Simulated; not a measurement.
The cell is COD entry 9009021, as deposited and not checked against the literature; nothing was relaxed.

LuH2: DFT, PBE, all-electron LAPW, scalar-relativistic.

```yaml
crystal:
  lattice:
    - [0.0, 2.5165, 2.5165]
    - [2.5165, 0.0, 2.5165]
    - [2.5165, 2.5165, 0.0]
  atoms:
    - { symbol: Lu, position: [0.0, 0.0, 0.0] }
    - { symbol: H, position: [0.25, 0.25, 0.25] }
    - { symbol: H, position: [0.75, 0.75, 0.75] }
kpoints:
  mp_grid: { grid: [9, 9, 9] }
  band_path:
    path:
      - [0.0, 0.0, 0.0]
      - [0.5, 0.0, 0.5]
      - [0.625, 0.25, 0.625]
      - [0.375, 0.375, 0.75]
      - [0.0, 0.0, 0.0]
      - [0.5, 0.5, 0.5]
      - [0.5, 0.25, 0.75]
      - [0.5, 0.0, 0.5]
    npoints: 8
scf:
  occupations: { method: fermi_dirac, width: 0.01 }
hamiltonian:
  xc: pbe
  pseudopotentials: { kind: all_electron, lapw: { basis_error: 0.001 } }
output:
  forces: true
  stress: true
  eigenvalues: true
  populations: true
  dos: { projected: true, de: 0.2, e_range: [-14, 8] }
```

Output:

```
Lu: projections on atomic orbitals take those of the free atom 1s2 2s2 2p6 3s2 3p6 3d10 4s2 4p6 4d10 4f14 5s2 5p6 5d1 6s2, of charge +0.00 (hamiltonian.pseudopotentials.projection_atoms)
H: projections on atomic orbitals take those of the free atom 1s1, of charge +0.00 (hamiltonian.pseudopotentials.projection_atoms)
LAPW: plane waves up to 8.243 Å⁻¹, error target 1.0e-3 eV per atom; small_component_spin mean_spin; H in spheres of 0.709 Å, 1 of its electrons in bands, Dirac shells []; Lu in spheres of 1.471 Å, 41 of its electrons in bands, Dirac shells []
Engine: dft
Pseudopotentials: kind: all_electron
Pseudopotential: Lu, LAPW, valence charge 41, Koelling and Harmon's equation, gaussian nucleus
Pseudopotential: H, LAPW, valence charge 1, Koelling and Harmon's equation, gaussian nucleus
Functional definition: PBE
  parameter kappa = 0.804
  parameter beta = 0.06672455060314922
  exchange = pbe_x(kappa = kappa, mu = beta*pi^2/3)
  correlation = pbe_c(beta = beta)
Crystal: 3 atoms, lattice volume = 31.873 Å³
Basis set: ecut = 258.85102165993555 eV, 307 PW (Γ), exchange–correlation at level 2
Bands: 26, of which v1, the nominal top of the filled ones, is band 22 counted from 1 (21 counted from 0)
Symmetry: 48 space group operations
Space group: Fm-3m (ITA 225), of the structure as read, at distance tolerance 3.2e-5 Å
k-points: 35 of 729
Non-local potential: Lu, projectors of the file, none
Non-local potential: H, projectors of the file, none
Initial density: superposition of atomic densities (chi_scale 0.1, normalization cell, long waves kept (reshape's long-wave potential 0.00 eV rms))
Initial wavefunctions: plane waves of lowest kinetic energy (no species holds an atomic orbital)
Functional: x = pbe(κ = 0.804, μ = 0.2195149727645171), c = pbe(β = 0.06672455060314922)
iter 1 solved again at ethr=2.95e-3 eV; its pass at ethr=1.00e-1 eV (dr2=1.27e0 eV) is discarded
SCF iter   1: F=—  HF=-396277.507067 eV  |F-HF|=—  |Δ(HF+E_count)|=         —  Δρ=6.23e-2  dr2=1.27e0  ethr=2.95e-3  ⟨swp⟩=2.0  Hψ=5740  notcnv=0
preconditioner: auto → none  [insulator: Δε(μ)=0.086 eV  Ē_g=13.583 eV  σ=0.010 eV  W_gap=0.69  n_scr=14 (ndim 8)  ℏωp=32.9 eV  f_vac=0.000  D(μ)=1.42/eV (n_scr^D=14)  ε∞_Penn≈6.9]
iter 2 solved again at ethr=1.87e-4 eV; its pass at ethr=2.95e-3 eV (dr2=8.06e-2 eV) is discarded
SCF iter   2: F=—  HF=-396276.909206 eV  |F-HF|=—  |Δ(HF+E_count)|=   5.98e-1  Δρ=1.58e-2  dr2=8.06e-2  ethr=1.87e-4  ⟨swp⟩=2.0  Hψ=4874  notcnv=0
SCF iter   3: F=—  HF=-396276.851498 eV  |F-HF|=—  |Δ(HF+E_count)|=   5.77e-2  Δρ=7.20e-3  dr2=1.82e-2  ethr=1.87e-4  ⟨swp⟩=3.0  Hψ=2955  notcnv=0
SCF iter   4: F=—  HF=-396276.769838 eV  |F-HF|=—  |Δ(HF+E_count)|=   8.17e-2  Δρ=1.17e-3  dr2=3.30e-4  ethr=4.22e-5  ⟨swp⟩=3.0  Hψ=2991  notcnv=0
SCF iter   5: F=—  HF=-396276.769954 eV  |F-HF|=—  |Δ(HF+E_count)|=         —  Δρ=3.50e-4  dr2=4.07e-5  ethr=7.67e-7  ⟨swp⟩=3.0  Hψ=2922  notcnv=0
the basis was enlarged: its passes take 127.9 KiB over the memory plan, 1 of 1 planned eigensolver slots
SCF iter   6: F=—  HF=-396276.769974 eV  |F-HF|=—  |Δ(HF+E_count)|=   1.95e-5  Δρ=6.68e-5  dr2=1.30e-6  ethr=9.47e-8  ⟨swp⟩=2.5  Hψ=2731  notcnv=0
SCF iter   7: F=—  HF=-396276.769970 eV  |F-HF|=—  |Δ(HF+E_count)|=   3.26e-6  Δρ=1.19e-5  dr2=3.93e-8  ethr=3.03e-9  ⟨swp⟩=3.0  Hψ=2842  notcnv=0
SCF iter   8: F=-396276.769970 eV  HF=-396276.769970 eV  |F-HF|=2.85e-9  |Δ(HF+E_count)|=   1.18e-7  Δρ=1.20e-6  dr2=3.99e-10  ethr=9.14e-11  ⟨swp⟩=3.0  Hψ=2848  notcnv=0
SCF 1 converged in 8 iterations: F = -396276.769970 eV  dr2 = 3.99e-10
NSCF: frozen V_eff on 57 k-points
SCF converged after 8 iterations
Free energy (F): -396276.769970 eV
Harris-Foulkes:  -396276.769970 eV  (|F-HF|=2.85e-9)
Internal energy: -396276.769557 eV  (E = F + TS)
E sigma→0 (E₀):  -396276.769764 eV
Entropy (-TS):   -0.000413 eV (-0.138 meV/atom)
Fermi energy:    14.471683 eV
--- Per-component energies (eV) ---
  E_band       = -3729.523708
  E_kinetic    = 439540.065574
  E_xc         = -8229.945192
  E_electrostatic = -827586.889938  (all electrons and nuclei)
  E_smearing   = -0.000413  (= −TS)
  E_closure    = 0.000000  (closes the sum)
  E_atoms      = -396263.532136  (free atoms, spherical and without spin; not in F)
  Σ components = -396276.769970   (vs F -396276.769970, Δ=0.00e0)
  Basis errors (estimates in eV, not in F): energy 4.1e-4 per atom: plane waves 3.6e-4 (2.2e-4 summed), levels above the bands 2.2e-278, relativity 2.0e-8, radial functions 4.5e-5, core shells 2.3e-8; eigenvalues (radial functions only) 5.4e-6; not estimated: angular momenta, meshes, grids; target (lapw.basis_error) 1.0e-3; muffin-tin radii H 0.709 Å, Lu 1.471 Å
--- Forces (eV/Å), atoms counted from 1 ---
  atom   1  Lu     0.00000000     0.00000000     0.00000000
  atom   2  H      0.00000000    -0.00000000    -0.00000000
  atom   3  H      0.00000000     0.00000000     0.00000000
  max |Σ_I F_I| component: 5.78e-19 eV/Å
--- Stress (GPa, compression-positive) ---
       -0.699156       0.000000      -0.000000
        0.000000      -0.699156       0.000000
       -0.000000       0.000000      -0.699156
  P = ⅓ Tr σ = -0.6992 GPa (-6.992 kbar)
--- Band table (eV; the first three rows and the last of 35) ---
  k-point 0: bands = ["-338.4681", "-338.4681", "-338.4681", "-172.4540", "-172.4540", "-172.4540", "-172.4507", "-172.4507", "-41.6985", "-12.2298", "-12.2298", "-12.2298", "5.1459", "9.2022", "9.5135", "9.5135", "9.5135", "9.5826", "9.5826", "9.5826", "13.8498", "15.8931", "15.8931", "15.8931", "18.6989", "18.6989"]
  k-point 1: bands = ["-338.4681", "-338.4681", "-338.4681", "-172.4540", "-172.4540", "-172.4540", "-172.4507", "-172.4507", "-41.6960", "-12.2833", "-12.2364", "-12.2364", "5.4280", "9.2004", "9.5118", "9.5183", "9.5183", "9.5735", "9.5735", "9.5829", "12.8168", "16.0462", "16.0462", "17.2462", "18.5214", "18.5214"]
  k-point 2: bands = ["-338.4681", "-338.4681", "-338.4681", "-172.4540", "-172.4540", "-172.4540", "-172.4507", "-172.4507", "-41.6896", "-12.4156", "-12.2529", "-12.2529", "6.1844", "9.1968", "9.5105", "9.5285", "9.5285", "9.5545", "9.5545", "9.5836", "11.5733", "16.2765", "16.2765", "18.4364", "18.4364", "19.1105"]
  k-point 34: bands = ["-338.4681", "-338.4681", "-338.4681", "-172.4540", "-172.4540", "-172.4540", "-172.4507", "-172.4507", "-41.6704", "-12.5463", "-12.4876", "-12.3693", "9.1754", "9.2143", "9.5062", "9.5206", "9.5245", "9.5494", "9.5512", "9.8797", "9.9104", "13.4596", "16.4602", "19.8874", "20.3179", "21.5624"]
--- Löwdin populations: 3 sites ---
  site symbol       q [e]
     0     Lu     70.6607
     1      H      1.1565
     2      H      1.1565
  spilling = 0.000361 (of n_electrons = 73.000000)
```

populations.tsv:

```
# site	symbol	l	j	q
# orbitals = lowdin
# n_electrons = 73.000000
# spilling = 0.000361
# projection_atom_Lu: 1s2 2s2 2p6 3s2 3p6 3d10 4s2 4p6 4d10 4f14 5s2 5p6 5d1 6s2
# projection_atom_H: 1s1
0	Lu	0_1S	-	2.000000
0	Lu	0_2S	-	1.999984
0	Lu	0_3S	-	1.999789
0	Lu	0_4S	-	1.997813
0	Lu	0_5S	-	1.962291
0	Lu	0_6S	-	0.401113
0	Lu	1_2P	-	6.000000
0	Lu	1_3P	-	5.999999
0	Lu	1_4P	-	5.999964
0	Lu	1_5P	-	5.992978
0	Lu	2_3D	-	10.000000
0	Lu	2_4D	-	9.999955
0	Lu	2_5D	-	2.320097
0	Lu	3_4F	-	13.986740
1	H	0_1S	-	1.156465
2	H	0_1S	-	1.156465
```

Timing: the run behind this (3 atoms in its input) needed 11 s on one thread (processor not recorded). The program was a development build.
